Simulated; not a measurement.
# CuCl: stress in a strained cell

CuCl is deformed so: equal xx and yy strain of -3 %. What stress and forces result, by LAPW, PAW and all-electron datasets made for the crystal?

Program: an electronic-structure code. Level of theory: DFT PBE, scalar-relativistic. These are calculated values, not measurements.

## Step 1: The structure to begin with

The structure is hexagonal, space group P6_3mc (No. 186). The conventional cell has a = 3.910 Å, b = 3.910 Å, c = 6.420 Å, α = 90.00°, β = 90.00°, γ = 120.00°. Around Cu (site symmetry 3m) lie 4 Cl at 2.38 to 2.47 Å. Around Cl (site symmetry 3m) lie 4 Cu at 2.38 to 2.47 Å.

Coordinates:

```
CELL_PARAMETERS angstrom
3.91000 0.00000 0.00000
-1.95500 3.38616 0.00000
0.00000 0.00000 6.42000
ATOMIC_POSITIONS crystal
Cu 0.33333 0.66667 0.00000
Cu 0.66667 0.33333 0.50000
Cl 0.33333 0.66667 0.38500
Cl 0.66667 0.33333 0.88500
```

Atoms are numbered in the order of the input: Cu1, Cu2, Cl3, Cl4.

## Step 2: After the deformation

Space group P6_3mc before, P6_3mc after.

## Step 3: Full-potential LAPW

The input, input.yaml:

```yaml
crystal:
  lattice:
    - [3.7927002819, 0.0, 0.0]
    - [-1.8963501409, 3.2845747931, 0.0]
    - [0.0, 0.0, 6.42]
  atoms:
    - { symbol: Cu, position: [0.3333333333, 0.6666666667, 0.0] }
    - { symbol: Cu, position: [0.6666666667, 0.3333333333, 0.5] }
    - { symbol: Cl, position: [0.3333333333, 0.6666666667, 0.385] }
    - { symbol: Cl, position: [0.6666666667, 0.3333333333, 0.885] }
kpoints:
  mp_grid: { grid: [12, 12, 7] }
  band_path:
    path:
      - [0.0, 0.0, 0.0]
      - [0.5, 0.0, 0.0]
      - [0.3333333333, 0.3333333333, 0.0]
      - [0.0, 0.0, 0.0]
      - [0.0, 0.0, 0.5]
      - [0.5, 0.0, 0.5]
      - [0.3333333333, 0.3333333333, 0.5]
      - [0.0, 0.0, 0.5]
      - [0.5, 0.0, 0.5]
    npoints: 5
scf:
  occupations: { method: fermi_dirac, width: 0.03 }
hamiltonian:
  xc: pbe
  pseudopotentials: { kind: all_electron, lapw: { basis_error: 0.001 } }
output:
  forces: true
  stress: true
  eigenvalues: true
```

Launch:

```
$ dft run input.yaml --threads 1 --pin off --max-ram 6144MiB --backend cpu --events-out ev --progress --plain --runs-dir out
```

The log of the run, shortened:

```text
LAPW: plane waves up to 8.781 Å⁻¹, error target 1.0e-3 eV per atom; small_component_spin mean_spin; Cl in spheres of 1.031 Å, 15 of its electrons in bands, Dirac shells []; Cu in spheres of 1.280 Å, 19 of its electrons in bands, Dirac shells []
[...]
Pseudopotentials: kind: all_electron
Pseudopotential: Cu, LAPW, valence charge 19, Koelling and Harmon's equation, gaussian nucleus
Pseudopotential: Cl, LAPW, valence charge 15, Koelling and Harmon's equation, gaussian nucleus
Functional definition: PBE
[...]
Crystal: 4 atoms, lattice volume = 79.977 Å³
Basis set: ecut = 293.7827720855008 eV, 905 PW (Γ), exchange–correlation at level 2
Bands: 41, of which v1, the nominal top of the filled ones, is band 34 counted from 1 (33 counted from 0)
Symmetry: 12 space group operations
Space group: P63mc (ITA 186), of the structure as read, at distance tolerance 4.3e-5 Å
k-points: 76 of 1008 (time reversal used)
[...]
SCF iter   1: F=—  HF=-115186.567812 eV  |F-HF|=—  |Δ(HF+E_count)|=         —  Δρ=2.45e-2  dr2=7.09e-1  ethr=1.04e-3  ⟨swp⟩=2.0  Hψ=21284  notcnv=0
[...]
the basis was enlarged: its passes take 472.3 KiB over the memory plan, 1 of 1 planned eigensolver slots
[...]
SCF iter  10: F=-115186.129352 eV  HF=-115186.129352 eV  |F-HF|=9.74e-9  |Δ(HF+E_count)|=   1.28e-7  Δρ=3.00e-6  dr2=1.13e-8  ethr=1.99e-10  ⟨swp⟩=3.0  Hψ=9531  notcnv=0
[...]
NSCF: frozen V_eff on 41 k-points
SCF converged after 10 iterations
Free energy (F): -115186.129352 eV
[...]
E sigma→0 (E₀):  -115186.129352 eV
Entropy (-TS):   -0.000000 eV (-0.000 meV/atom)
Fermi energy:    7.943630 eV
[...]
--- Forces (eV/Å), atoms counted from 1 ---
  atom   1  Cu    -0.00000000     0.00000000     0.14649360
  atom   2  Cu     0.00000000    -0.00000000     0.14649360
  atom   3  Cl    -0.00000000     0.00000000    -0.14648864
  atom   4  Cl     0.00000000    -0.00000000    -0.14648864
[...]
--- Stress (GPa, compression-positive) ---
        1.396867       0.000000       0.000000
        0.000000       1.396867      -0.000000
        0.000000       0.000000      -1.517572
  P = ⅓ Tr σ = 0.4254 GPa (4.254 kbar)
--- Band table (eV; the first three rows and the last of 76) ---
[...]
```

It took 62 s on 1 thread of Intel Xeon 6975P-C (Granite Rapids), shared host; peak memory 0.64 GiB.

In short: pressure 0.43 GPa; gap 0.54 eV, direct at Γ; largest force 0.146 eV/Å.

## Step 4: PAW on the default files

The input, input.yaml:

```yaml
crystal:
  lattice:
    - [3.7927002819, 0.0, 0.0]
    - [-1.8963501409, 3.2845747931, 0.0]
    - [0.0, 0.0, 6.42]
  atoms:
    - { symbol: Cu, position: [0.3333333333, 0.6666666667, 0.0] }
    - { symbol: Cu, position: [0.6666666667, 0.3333333333, 0.5] }
    - { symbol: Cl, position: [0.3333333333, 0.6666666667, 0.385] }
    - { symbol: Cl, position: [0.6666666667, 0.3333333333, 0.885] }
kpoints:
  mp_grid: { grid: [12, 12, 7] }
scf:
  occupations: { method: fermi_dirac, width: 0.03 }
hamiltonian:
  xc: pbe
  pseudopotentials: { kind: paw }
output:
  forces: true
  stress: true
  eigenvalues: true
  efg: { contact_densities: true }
```

Launch:

```
$ dft run input.yaml --threads 1 --pin off --max-ram 6144MiB --backend cpu --events-out ev --progress --plain --runs-dir out
```

The log of the run:

```text
Engine: dft
Pseudopotentials: kind: paw
Pseudopotential: Cu, paw, valence charge 19, recommended cutoff 420 eV (normal)
Pseudopotential: Cl, paw, valence charge 7, recommended cutoff 420 eV (normal)
[... 1 set-up line as earlier in the session ...]
  parameter kappa = 0.804
  parameter beta = 0.06672455060314922
  exchange = pbe_x(kappa = kappa, mu = beta*pi^2/3)
  correlation = pbe_c(beta = beta)
Crystal: 4 atoms, lattice volume = 79.977 Å³
Basis set: ecut = 420 eV, 1557 PW (Γ), exchange–correlation on 54×54×90 points (8 copies of the dense FFT grid, shifted against one another)
Bands: 32, of which v1, the nominal top of the filled ones, is band 26 counted from 1 (25 counted from 0)
[... 2 set-up lines as earlier in the session ...]
k-points: 76 of 1008 (time reversal used)
Non-local potential: Cu, projectors of the file, l = 0: 3, l = 1: 2, l = 2: 3, l = 3: 1
Non-local potential: Cl, projectors of the file, l = 0: 2, l = 1: 2, l = 2: 2
PAW form: soft (Blöchl's): semilocal exchange-correlation on the pseudo side does not see the compensation charge
PAW one-centre angular grid: Cu, 590 points (default); XC on 64 Gauss nodes
PAW one-centre angular grid: Cl, 110 points (default); XC on 64 Gauss nodes
Initial density: superposition of atomic densities (neutral atoms: chi_scale 0, normalization atom), corrected by the library's trained network
Initial wavefunctions: pseudopotential atomic-orbital guess
Functional: x = pbe(κ = 0.804, μ = 0.2195149727645171), c = pbe(β = 0.06672455060314922)
SCF iter   1: F=—  HF=-15410.826082 eV  |F-HF|=—  |Δ(HF+E_count)|=         —  Δρ=7.64e-4  dr2=3.25e-4  ethr=1.77e-3  ⟨swp⟩=6.5  Hψ=10607  notcnv=0  defer=4
preconditioner: auto → Resta (q_TF=auto, 2.539 Å⁻¹)  ε∞=7.7  [insulator: Δε(μ)=0.539 eV  Ē_g=9.616 eV  σ=0.030 eV  W_gap=1.00  n_scr=22 (ndim 8)  ℏωp=24.9 eV  f_vac=0.147  D(μ)=0.00/eV (n_scr^D=0)  ε∞_Penn≈7.7]
SCF iter   2: F=—  HF=-15410.826457 eV  |F-HF|=—  |Δ(HF+E_count)|=   3.75e-4  Δρ=5.91e-4  dr2=2.05e-4  ethr=6.25e-7  ⟨swp⟩=3.0  Hψ=5666  notcnv=0  defer=26
SCF iter   3: F=—  HF=-15410.826471 eV  |F-HF|=—  |Δ(HF+E_count)|=   1.39e-5  Δρ=4.08e-4  dr2=1.08e-4  ethr=3.95e-7  ⟨swp⟩=3.0  Hψ=4263  notcnv=0  defer=2
automatic band count: iteration 3 solves 31 bands in place of 32: the levels show a gap, and the empty bands left out lie too high to hold charge; the band table lists the bands solved (type scf.n_extra_bands for more)
SCF iter   4: F=—  HF=-15410.826511 eV  |F-HF|=—  |Δ(HF+E_count)|=   3.98e-5  Δρ=1.08e-4  dr2=1.07e-5  ethr=2.09e-7  ⟨swp⟩=2.0  Hψ=3501  notcnv=0  defer=2
SCF iter   5: F=—  HF=-15410.826520 eV  |F-HF|=—  |Δ(HF+E_count)|=   9.23e-6  Δρ=6.09e-5  dr2=3.05e-6  ethr=2.06e-8  ⟨swp⟩=2.1  Hψ=3260  notcnv=0  defer=2
SCF iter   6: F=—  HF=-15410.826524 eV  |F-HF|=—  |Δ(HF+E_count)|=   3.76e-6  Δρ=1.52e-5  dr2=1.62e-7  ethr=5.86e-9  ⟨swp⟩=2.0  Hψ=3556  notcnv=0  defer=2
SCF iter   7: F=-15410.826524 eV  HF=-15410.826524 eV  |F-HF|=1.15e-8  |Δ(HF+E_count)|=   2.17e-7  Δρ=3.15e-6  dr2=8.43e-9  ethr=1.92e-10  ⟨swp⟩=6.9  Hψ=9920  notcnv=0
SCF 1 converged in 7 iterations: F = -15410.826524 eV  dr2 = 8.43e-9
SCF converged after 7 iterations
Free energy (F): -15410.826524 eV
Harris-Foulkes:  -15410.826524 eV  (|F-HF|=1.15e-8)
Internal energy: -15410.826523 eV  (E = F + TS)
E sigma→0 (E₀):  -15410.826524 eV
Entropy (-TS):   -0.000000 eV (-0.000 meV/atom)
Fermi energy:    7.620672 eV
--- Per-component energies (eV) ---
  E_band       = -1042.849629
  E_kinetic    = 923.954633
  E_local      = -11788.559353  (includes V_loc(G=0)·N_el)
  E_nonlocal   = 873.401488
  E_hartree    = 5186.069442
  E_xc         = -387.825979
  E_vxc        = -467.882457  (∫ρ·V_xc dr)
  E_paw        = -4676.074181  (= ΣΔE_a)
  E_vpaw       = -955.901208  (= ΣTr[D̂ρ^β])
  E_aug_tail   = 0.000737  (compensation charges beyond the density's cutoff)
  E_ewald      = -5541.793310
  E_smearing   = -0.000000  (= −TS)
  E_closure    = 0.000000  (closes the sum)
  Σ components = -15410.826524   (vs F -15410.826524, Δ=0.00e0)
--- Forces (eV/Å), atoms counted from 1 ---
  atom   1  Cu    -0.00000000     0.00000000     0.14598099
  atom   2  Cu     0.00000000    -0.00000000     0.14598099
  atom   3  Cl     0.00000000    -0.00000000    -0.14596547
  atom   4  Cl    -0.00000000     0.00000000    -0.14596547
  max |Σ_I F_I| component: 3.10e-5 eV/Å
--- Stress (GPa, compression-positive) ---
        1.364882       0.000000       0.000000
        0.000000       1.364882       0.000000
        0.000000      -0.000000      -1.555239
  P = ⅓ Tr σ = 0.3915 GPa (3.915 kbar)
--- PAW observables at the nuclei: V_zz in 10²¹ V/m², potentials from the cell's mean, atoms counted from 1 ---
  atom   1  Cu V_zz =    +1.749928   η = 0.0000   by run symmetry: allowed
            electrostatic potential = -3754.137297 V   contact ρ = 147535.859811 e/Å³
  atom   2  Cu V_zz =    +1.749928   η = 0.0000   by run symmetry: allowed
            electrostatic potential = -3754.137297 V   contact ρ = 147535.859811 e/Å³
  atom   3  Cl V_zz =    -0.766330   η = 0.0000   by run symmetry: allowed
            electrostatic potential = -1774.452234 V   contact ρ = 24094.539047 e/Å³
  atom   4  Cl V_zz =    -0.766330   η = 0.0000   by run symmetry: allowed
            electrostatic potential = -1774.452234 V   contact ρ = 24094.539047 e/Å³
--- Band table (eV; the first three rows and the last of 76) ---
  k-point 0: bands = ["-103.7998", "-103.7998", "-61.2308", "-61.2308", "-61.2307", "-61.2307", "-61.2248", "-61.2244", "-9.7554", "-9.3638", "0.7637", "2.2565", "2.2565", "2.2904", "2.2904", "2.4801", "5.7050", "5.7050", "5.8856", "5.8856", "5.9821", "6.8674", "6.8674", "7.0159", "7.3210", "7.3210", "7.8594", "10.0291", "13.7888", "13.8024", "14.0121"]
  k-point 1: bands = ["-103.7998", "-103.7998", "-61.2308", "-61.2308", "-61.2307", "-61.2307", "-61.2248", "-61.2245", "-9.7372", "-9.3845", "0.8323", "2.2577", "2.2577", "2.2882", "2.2882", "2.3676", "5.7157", "5.7157", "5.8791", "5.8791", "6.0256", "6.8870", "6.8870", "6.9044", "7.2961", "7.2961", "8.1062", "10.0121", "13.6170", "13.6328", "14.0263"]
  k-point 2: bands = ["-103.7998", "-103.7998", "-61.2308", "-61.2308", "-61.2307", "-61.2307", "-61.2247", "-61.2245", "-9.6856", "-9.4417", "1.0301", "2.0765", "2.2612", "2.2612", "2.2824", "2.2824", "5.7451", "5.7451", "5.8591", "5.8591", "6.1464", "6.7118", "6.9437", "6.9437", "7.2276", "7.2276", "8.6396", "9.9288", "13.2528", "13.2576", "14.0820"]
  k-point 75: bands = ["-103.7997", "-103.7997", "-61.2311", "-61.2311", "-61.2310", "-61.2310", "-61.2246", "-61.2246", "-9.1934", "-9.1934", "0.9893", "0.9893", "1.5051", "1.5930", "2.4570", "2.4570", "5.5710", "5.6060", "5.8673", "5.8673", "6.0892", "6.0892", "6.0961", "6.1309", "6.4355", "6.4355", "11.5495", "11.5495", "12.7563", "13.2486", "13.4716"]
```

Wall time 7.8 s (1 thread of Intel Xeon 6975P-C (Granite Rapids), shared host); peak memory 0.45 GiB.

This run gives: pressure 0.39 GPa; gap on the k mesh 0.54 eV; largest force 0.146 eV/Å; Vzz Cu1 1.75 (η = 0.00), Cl3 -0.77 (η = 0.00) (10²¹ V/m²).

## Step 5: All-electron PAW on datasets made for the crystal

input.yaml, as its differences from that of step 4:

```diff
@@ -16,3 +16,3 @@
   xc: pbe
-  pseudopotentials: { kind: paw }
+  pseudopotentials: { kind: all_electron, datasets: crystal }
 output:
```

Launch:

```
$ dft run input.yaml --threads 1 --pin off --max-ram 6144MiB --backend cpu --events-out ev --progress --plain --runs-dir out
```

The log of the run:

```text
hamiltonian.pseudopotentials.datasets: crystal makes datasets for this crystal and solves the spheres of its atoms anew in each pass: cutoff 300.0 eV, the density's 1200.0 eV; for an error of 0.50 meV an atom under PBE, 2.0 meV for the cell; an energy difference from a run of another recipe may be off by several times the error for the cell, under r2SCAN by more, where some 0.1 meV an atom stays at smaller errors; Cl in spheres of 1.069 Å, 7 of its electrons in bands; Cu in spheres of 1.238 Å, 11 of its electrons in bands, 8 on its site; only band paths and densities of states list, in semicore columns, the levels of the semicore shells that are solved separately: 3s of Cu, 3p of Cu
[... 2 set-up lines as earlier in the session ...]
Pseudopotential: Cu, paw, valence charge 19, recommended cutoff 300 eV (normal), Koelling and Harmon's equation, gaussian nucleus
Pseudopotential: Cl, paw, valence charge 7, recommended cutoff 300 eV (normal), Koelling and Harmon's equation, gaussian nucleus
[... 5 set-up lines as earlier in the session ...]
Crystal: 4 atoms, lattice volume = 79.977 Å³
Basis set: ecut = 300 eV, 967 PW (Γ), exchange–correlation on 48×48×80 points (8 copies of the dense FFT grid, shifted against one another)
Bands: 22, of which v1, the nominal top of the filled ones, is band 18 counted from 1 (17 counted from 0)
[... 2 set-up lines as earlier in the session ...]
k-points: 76 of 1008 (time reversal used)
Non-local potential: Cu, projectors of the file, l = 0: 1, l = 1: 1, l = 2: 2
Non-local potential: Cl, projectors of the file, l = 0: 1, l = 1: 1, l = 2: 2
[... 1 set-up line as earlier in the session ...]
PAW one-centre angular grid: Cu, 590 points (default); XC on its mesh's 1891 points in the sphere
PAW one-centre angular grid: Cl, 110 points (default); XC on its mesh's 1897 points in the sphere
Initial density: superposition of atomic densities (neutral atoms: chi_scale 0, normalization atom)
[... 2 set-up lines as earlier in the session ...]
iter 1 solved again at ethr=4.56e-3 eV; its pass at ethr=1.00e-1 eV (dr2=1.64e0 eV) is discarded
SCF iter   1: F=—  HF=-115186.507174 eV  |F-HF|=—  |Δ(HF+E_count)|=         —  Δρ=4.06e-2  dr2=1.63e0  ethr=4.56e-3  ⟨swp⟩=3.6  Hψ=8910  notcnv=0
preconditioner: auto → Resta (q_TF=auto, 2.388 Å⁻¹)  ε∞=9.7  [insulator: Δε(μ)=0.119 eV  Ē_g=8.457 eV  σ=0.030 eV  W_gap=0.76  n_scr=22 (ndim 8)  ℏωp=24.9 eV  f_vac=0.026  D(μ)=0.09/eV (n_scr^D=0)  ε∞_Penn≈9.7]
SCF iter   2: F=—  HF=-115186.309927 eV  |F-HF|=—  |Δ(HF+E_count)|=   1.97e-1  Δρ=1.84e-2  dr2=1.96e-1  ethr=4.53e-3  ⟨swp⟩=3.4  Hψ=4426  notcnv=0
SCF iter   3: F=—  HF=-115186.165816 eV  |F-HF|=—  |Δ(HF+E_count)|=   1.44e-1  Δρ=1.51e-2  dr2=2.03e-1  ethr=5.46e-4  ⟨swp⟩=4.1  Hψ=4813  notcnv=0  defer=6
SCF iter   4: F=—  HF=-115186.125990 eV  |F-HF|=—  |Δ(HF+E_count)|=   3.98e-2  Δρ=5.48e-3  dr2=2.82e-2  ethr=5.46e-4  ⟨swp⟩=3.0  Hψ=4073  notcnv=0  defer=1
iter 5 solved again at ethr=7.53e-6 eV; its pass at ethr=7.85e-5 eV (dr2=2.71e-3 eV) is discarded
SCF iter   5: F=—  HF=-115186.129551 eV  |F-HF|=—  |Δ(HF+E_count)|=   3.56e-3  Δρ=1.83e-3  dr2=2.72e-3  ethr=7.53e-6  ⟨swp⟩=2.1  Hψ=7903  notcnv=0  defer=2
SCF iter   6: F=—  HF=-115186.130351 eV  |F-HF|=—  |Δ(HF+E_count)|=   8.00e-4  Δρ=9.38e-4  dr2=9.06e-4  ethr=7.53e-6  ⟨swp⟩=2.1  Hψ=3069  notcnv=0  defer=1
SCF iter   7: F=—  HF=-115186.130758 eV  |F-HF|=—  |Δ(HF+E_count)|=   4.07e-4  Δρ=2.30e-4  dr2=4.87e-5  ethr=2.52e-6  ⟨swp⟩=3.0  Hψ=4129  notcnv=0
SCF iter   8: F=—  HF=-115186.130789 eV  |F-HF|=—  |Δ(HF+E_count)|=   3.08e-5  Δρ=1.68e-4  dr2=1.74e-5  ethr=1.35e-7  ⟨swp⟩=3.0  Hψ=3678  notcnv=0
SCF iter   9: F=—  HF=-115186.130807 eV  |F-HF|=—  |Δ(HF+E_count)|=   1.86e-5  Δρ=1.60e-5  dr2=2.85e-7  ethr=4.83e-8  ⟨swp⟩=3.0  Hψ=3963  notcnv=0
SCF iter  10: F=—  HF=-115186.130808 eV  |F-HF|=—  |Δ(HF+E_count)|=   8.09e-7  Δρ=1.52e-5  dr2=1.90e-7  ethr=7.91e-10  ⟨swp⟩=4.0  Hψ=4654  notcnv=0  defer=1
SCF iter  11: F=-115186.130808 eV  HF=-115186.130808 eV  |F-HF|=5.40e-8  |Δ(HF+E_count)|=   5.12e-8  Δρ=5.90e-6  dr2=3.28e-8  ethr=5.27e-10  ⟨swp⟩=3.0  Hψ=3483  notcnv=0
SCF 1 converged in 11 iterations: F = -115186.130805 eV  dr2 = 3.28e-8
  Residual-converged pass: ⟨swp⟩=4.0  Hψ=4847  notcnv=0  max |occ|·‖R‖ = 6.4e-6 eV (tolerance 6.7e-6 eV)  dr2=3.02e-8  dr2_onsite=5.37e-8  max |Δocc| = 1.7e-12
SCF converged after 11 iterations
Free energy (F): -115186.130805 eV
Harris-Foulkes:  -115186.130805 eV  (|F-HF|=5.40e-8)
Internal energy: -115186.130805 eV  (E = F + TS)
E sigma→0 (E₀):  -115186.130805 eV
Entropy (-TS):   -0.000000 eV (-0.000 meV/atom)
Past the cutoff: the bands carry plane waves up to 1.75 times it, of which those up to 1.5 times it add -0.000274 eV an atom, each by itself; the spheres take 0.000313 eV an atom off the energy for waves past 1.75 times it
By the cutoff:   a pressure is off by up to 0.007 GPa (1.2 times the spheres' own share and the shells' term, over an atom's volume, and 0.004 GPa: a bound that held against runs at twice the plane waves)
Past the cutoffs: a stress includes 0.0020 GPa for waves and charges beyond them, in addition to the slope of what the spheres take
In the spheres:  the bands' charges fall short by 5.4e-6 e at most (sound up to 1e-3), those of shells solved beside the bands by 4.5e-8 e (sound up to 5e-4)
Fermi energy:    7.943570 eV
--- Per-component energies (eV) ---
  The terms above E_closure are by the made datasets' own strengths, without shells solved beside the bands.
--- Forces (eV/Å), atoms counted from 1 ---
  atom   1  Cu    -0.00000000     0.00000000     0.14651298
  atom   2  Cu     0.00000000    -0.00000000     0.14651298
  atom   3  Cl     0.00000000     0.00000000    -0.14648977
  atom   4  Cl    -0.00000000    -0.00000000    -0.14648977
  max |Σ_I F_I| component: 4.64e-5 eV/Å
--- Stress (GPa, compression-positive) ---
        1.394086       0.000000      -0.000000
        0.000000       1.394086      -0.000000
       -0.000000       0.000000      -1.520487
  P = ⅓ Tr σ = 0.4226 GPa (4.226 kbar)
  It holds what live shells' own plane waves past their cutoff add
--- PAW observables at the nuclei: V_zz in 10²¹ V/m², potentials from the cell's mean, atoms counted from 1 ---
  atom   1  Cu V_zz =    +1.736660   η = 0.0000   by run symmetry: allowed
            electrostatic potential = -3754.031675 V   contact ρ = 147607.521516 e/Å³
  atom   2  Cu V_zz =    +1.736660   η = 0.0000   by run symmetry: allowed
            electrostatic potential = -3754.031675 V   contact ρ = 147607.521516 e/Å³
  atom   3  Cl V_zz =    -0.753741   η = 0.0000   by run symmetry: allowed
            electrostatic potential = -1774.445457 V   contact ρ = 24119.366713 e/Å³
  atom   4  Cl V_zz =    -0.753741   η = 0.0000   by run symmetry: allowed
            electrostatic potential = -1774.445457 V   contact ρ = 24119.366713 e/Å³
--- Band table (eV; the first three rows and the last of 76) ---
  k-point 0: bands = ["-9.4318", "-9.0412", "1.0873", "2.5782", "2.5782", "2.6118", "2.6118", "2.8018", "6.0281", "6.0281", "6.2087", "6.2087", "6.3053", "7.1905", "7.1905", "7.3378", "7.6434", "7.6434", "8.1827", "10.3512"]
  k-point 1: bands = ["-9.4137", "-9.0618", "1.1558", "2.5794", "2.5794", "2.6096", "2.6096", "2.6894", "6.0389", "6.0389", "6.2022", "6.2022", "6.3488", "7.2101", "7.2101", "7.2268", "7.6186", "7.6186", "8.4292", "10.3343"]
  k-point 2: bands = ["-9.3622", "-9.1189", "1.3534", "2.3986", "2.5829", "2.5829", "2.6038", "2.6038", "6.0683", "6.0683", "6.1823", "6.1823", "6.4695", "7.0345", "7.2667", "7.2667", "7.5502", "7.5502", "8.9623", "10.2511"]
  k-point 75: bands = ["-8.8710", "-8.8710", "1.3118", "1.3118", "1.8279", "1.9157", "2.7793", "2.7793", "5.8947", "5.9296", "6.1905", "6.1905", "6.4126", "6.4126", "6.4191", "6.4538", "6.7589", "6.7589", "11.8742", "11.8742"]
```

Wall time 26 s (1 thread of Intel Xeon 6975P-C (Granite Rapids), shared host); peak memory 1 GiB.

Result: pressure 0.42 GPa; gap on the k mesh 0.54 eV; largest force 0.147 eV/Å; Vzz Cu1 1.74 (η = 0.00), Cl3 -0.75 (η = 0.00) (10²¹ V/m²).

## Step 6: Stress and forces compared

Stress (GPa, compression positive):

```csv
method,xx,yy,zz,yz,xz,xy
LAPW,1.40,1.40,-1.52,0.00,0.00,0.00
PAW,1.36,1.36,-1.56,0.00,0.00,0.00
crystal datasets,1.39,1.39,-1.52,0.00,0.00,0.00
```

Forces (eV/Å):

```csv
atom,LAPW x,LAPW y,LAPW z,PAW x,PAW y,PAW z,crystal datasets x,crystal datasets y,crystal datasets z
Cu1,0.000,0.000,0.146,0.000,0.000,0.146,0.000,0.000,0.147
Cu2,0.000,0.000,0.146,0.000,0.000,0.146,0.000,0.000,0.147
Cl3,0.000,0.000,-0.146,0.000,0.000,-0.146,0.000,0.000,-0.146
Cl4,0.000,0.000,-0.146,0.000,0.000,-0.146,0.000,0.000,-0.146
```

| method | pressure (GPa) | gap on the k mesh (eV) | largest force (eV/Å) | Vzz Cu1 (10²¹ V/m²) | Vzz Cl3 (10²¹ V/m²) | SCF cycles, all passes |
| --- | --- | --- | --- | --- | --- | --- |
| LAPW | 0.43 | 0.54 | 0.146 | – | – | 10 |
| PAW | 0.39 | 0.54 | 0.146 | 1.75 | -0.77 | 7 |
| crystal datasets | 0.42 | 0.54 | 0.147 | 1.74 | -0.75 | 11 |

## Step 7: Summary of results

```
                                 quantity                                           value
                                 pressure  LAPW 0.43, PAW 0.39, crystal datasets 0.42 GPa
largest shear or deviatoric stress (LAPW)                                        1.94 GPa
```

**Reading.** The largest part of the stress beyond the pressure is 1.94 GPa in size, in the zz component; the atoms are carried along and not relaxed. No run of the undeformed cell stands beside it, so the pressure holds what the given cell had before the change. PAW: stress within 0.04 GPa of LAPW, forces within 1 meV/Å. Crystal datasets: stress within 0.01 GPa of LAPW, forces within 1 meV/Å.
